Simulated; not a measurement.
Starting structure of a cell relaxation (symmetry kept):

```cif
data_structure
_symmetry_space_group_name_H-M 'Fm-3m'
_symmetry_Int_Tables_number 225
_cell_length_a 5.6423
_cell_length_b 5.6423
_cell_length_c 5.6423
_cell_angle_alpha 90.000
_cell_angle_beta 90.000
_cell_angle_gamma 90.000
_cell_volume 179.62
loop_
_atom_site_label
_atom_site_type_symbol
_atom_site_symmetry_multiplicity
_atom_site_Wyckoff_symbol
_atom_site_fract_x
_atom_site_fract_y
_atom_site_fract_z
_atom_site_occupancy
Mn1 Mn 4 b 0.50000 0.00000 0.00000 1
Mn2 Mn 8 c 0.25000 0.75000 0.75000 1
Si1 Si 4 a 0.00000 0.00000 0.00000 1
```

Method: DFT PBE+D3(BJ), scalar-relativistic, plane waves, PAW.

Settings: cutoff 420 eV, Γ-centred mesh 14×14×14 on the computed 4-atom cell, Gaussian smearing of 0.10 eV; collinear spin from starting moments 2.67 -0.82 -0.82 0 μB.

Q: What does it relax to?

A: The volume decreases by 0.32 Å³/atom to 10.90 Å³/atom, and the energy falls by 6.2 meV/atom. The cell ends with a moment of 1.03 μB (only this magnetic start was tried). Final structure:
```
Mn Si
1.0
     0.00000    2.79385    2.79385
     2.79385    0.00000    2.79385
     2.79385    2.79385    0.00000
Mn Si
3 1
Direct
  0.50000 0.50000 0.50000
  0.25000 0.25000 0.25000
  0.75000 0.75000 0.75000
  0.00000 0.00000 0.00000
```

Course of the relaxation (steps run on the plane waves of an earlier cell, and the basis is chosen afresh near the end, so energy and pressure can step there; trial steps that raised the energy were taken back; energies are free energies):

| step | E − E_final (meV/atom) | P (GPa) | V (Å³/atom) |
| --- | --- | --- | --- |
| 1 | 6.2 | -6.04 | 11.23 |
| 2 | 0.9 | -2.48 | 11.03 |
| 3 | -0.1 | 0.10 | 10.90 |
| 4 | -0.1 | 0.00 | 10.90 |
| 5 | 0.0 | 0.00 | 10.90 |

Cost: 1 run of about 2 core-minutes, on Arm Neoverse V1 (shared hosts).